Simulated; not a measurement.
NbB2:

```
Nb B
1.0
     3.08600    0.00000    0.00000
    -1.54300    2.67255    0.00000
     0.00000    0.00000    3.30600
Nb B
1 2
Cartesian
  0.0000 0.0000 0.0000
  1.5430 0.8909 1.6530
  0.0000 1.7817 1.6530
```

Base run:

- Program: an electronic-structure code
- Functional: revPBE
- Potentials or basis: built-in PAW
- Cutoff: 420 eV (not typed: the program's choice for these potentials)
- k mesh: 10 × 10 × 8
- Occupations: gaussian, width 0.025 eV
- Spin: spin-orbit coupling, no magnetisation

Its results: band gap on the k mesh none (metal or under the smearing width); pressure 9.4 GPa.

The run is repeated on the same cell with these changes: occupations from gaussian, width 0.025 eV to gaussian, width 0.05 eV; dispersion from none to D3(BJ). What comes out?

Band gap on the k mesh none (metal or under the smearing width); pressure -6.4 GPa.

Caveats: the PAW data sets come from PBE, with cores solved anew for the run's functional, which leaves a small shift of forces and pressure; pairwise dispersion overbinds metals, which lowers pressure and volume (some runs).

Of two timed runs behind this (inputs of 3 atoms), the shorter needed 2.8 s of wall time and the longer 7.1 s, on 2 threads of Intel Xeon Platinum 8488C (Sapphire Rapids). For example: revPBE+D3(BJ) single point with spin-orbit coupling, 2.8 s. The hosts were shared, and the program was a development build.
